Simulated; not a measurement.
HfO₂: stiffness from a series of strains

```
CELL_PARAMETERS angstrom
0.00000 2.55750 2.55750
2.55750 0.00000 2.55750
2.55750 2.55750 0.00000
ATOMIC_POSITIONS crystal
Hf 0.00000 0.00000 0.00000
O 0.25000 0.25000 0.25000
O 0.75000 0.75000 0.75000
```

Atom numbers follow the list: Hf1, O2, O3.

The cell is COD entry 9009016, as deposited and not checked against the literature; nothing was relaxed.

No spin–orbit coupling, which matters for the heavy atoms here.

The calculation used an electronic-structure code, DFT, PBE, all-electron LAPW, scalar-relativistic.

The runs use a Γ-centred 9×9×9 k mesh, Fermi–Dirac smearing of 0.01 eV, basis error target 1 meV/atom, no spin polarisation.

The strain is applied along the Cartesian axes of the cell as listed (the other components stay zero). Fractional coordinates are held (clamped ions).

σ is the change of stress from the unstrained cell, whose pressure is -2.46 GPa (positive in compression); in σ tension is positive, so slopes are stress–strain coefficients at that pressure.

Only quantities that a quadratic follows smoothly over the whole series are listed; rougher ones are left out.

```
    εzz  σzz (GPa)  σxx (GPa)
-0.0300     -17.07      -3.02
-0.0100      -5.44      -0.92
 0.0000       0.00       0.00
 0.0100       5.21       0.83
 0.0200      10.21       1.59
 0.0300      15.00       2.26
```

(1) Fit the series and read off the stiffness at zero strain.

(2) One run, at εzz = -0.0200, is withheld. Predict its row.

Answers

(1) Least-squares fits y = p0 + p1 x + p2 x² to the rows give σzz (GPa): p1 = 534, p2 = -1200; σxx (GPa): p1 = 88, p2 = -420. So C11 = 534 GPa and C12 = 88 GPa, which gives B = (C11 + 2 C12)/3 = 237 GPa.

(2) The fits give -11.15, -1.93; the run gave -11.12, -1.92.

Run times: 7 timed runs behind this (inputs of 3 atoms) took 18 to 43 s of wall time each (median 22 s), on one thread of Intel Xeon 6975P-C (Granite Rapids) or Intel Xeon Platinum 8375C (Ice Lake), where recorded. Launch command of the longest: `dft run input.yaml --threads 1 --pin off --max-ram 4096MiB --backend cpu --events-out ev --progress --plain --runs-dir out`. Some hosts were shared with other jobs. The program was a development build.
